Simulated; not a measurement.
Ti₂O

Computed with an electronic-structure code (plane waves, PAW, 420 eV cutoff): PBE, scalar-relativistic, collinear spin, Γ-centred 14×14×8 mesh, 0.05 eV Gaussian smearing. The datasets are the program's generated set soft_2.

```
Ti O
1.0
     2.97975    0.00000    0.00000
    -1.48988    2.58054    0.00000
     0.00000    0.00000    4.80261
Ti O
2 1
Direct
  0.66667 0.33333 0.26604
  0.33333 0.66667 0.73396
  0.00000 0.00000 0.00000
```

The chain of runs began from a cell as deposited in COD, expanded in volume.

Magnetic state: non-magnetic, site spin moments none.

The run above is the reference. The same cell was run again with other input settings; several of them aren't fit for production, so the rows show the settings' effect and aren't properties of the material.

```tsv
keys changed	outcome	ΔE (meV/atom)	P (GPa)	gap on the mesh (eV)	cell moment (μB)	largest force component (eV/Å)	SCF iterations	rough core-seconds	new warnings
none (reference)	converged	0.0	0.0	metal	0.00	0.000	–	–	–
scf.eigensolver.kind: "davidson"; basis.precision: "f64"; hamiltonian.pseudopotentials: {"kind": "nc"}	converged	–	-5.2	metal	0.00	0.586	15	21	cutoff below recommended
kpoints.mp_grid.grid: [14, 14, 8] → [7, 7, 4]	converged	-0.4	0.0	metal	0.00	0.013	12	4	–
scf.eigensolver.kind: "davidson"; basis.precision: "f64"; hamiltonian.dispersion: "d3bj"	converged	–	-6.4	metal	0.00	0.006	11	23	–
accuracy: "medium"; basis.ecutrho_ratio: 4 → 9	converged	0.0	0.0	metal	0.00	0.000	11	17	–
scf.convergence.dr2_threshold: 1e-09	converged	0.0	0.0	metal	0.00	0.000	12	18	stress scf threshold loose
```

ΔE is the energy with the smearing extrapolated to zero. It is left out where the change alters the Hamiltonian or the spin treatment. The varied runs start from atomic densities (corrected by the program's trained start where that serves), with the default search for lower states unless a row changes it.

Question: What happens with these changes: kpoints.mp_grid.grid: [14, 14, 8] → [7, 7, 4]; hamiltonian.dispersion: "d4"?

Answer: outcome converged, P (GPa) -2.8, gap on the mesh (eV) metal, cell moment (μB) 0.00, largest force component (eV/Å) 0.002, SCF iterations 12, rough core-seconds 4.

Question: What happens with these changes: hamiltonian.xc: "pbe" → "pbesol"?

Answer: outcome converged, P (GPa) -6.8, gap on the mesh (eV) metal, cell moment (μB) 0.00, largest force component (eV/Å) 0.267, SCF iterations 11, rough core-seconds 22.

Other pseudopotential files need their own cutoff; where it is too low, pressure and moments show the cutoff and not the files.

The pair part of a dispersion correction pulls inward (a three-body part mostly pushes out), and in metals and ionic crystals with large ions it often overbinds.

2 further runs (cut off, refused for memory, with changed atoms or starts, or in doubt) are left out. The relaxed cell is 6 % larger in volume than the cell of this structure in the Crystallography Open Database (11.60 Å³/atom, 2004). A miss this large may not be the functional's alone: the entry can be off stoichiometry, of another temperature or inexact.

Hardware used for the timed runs behind this: 2 threads of Arm Neoverse V2. The hosts were shared with other jobs. The program was a development build.
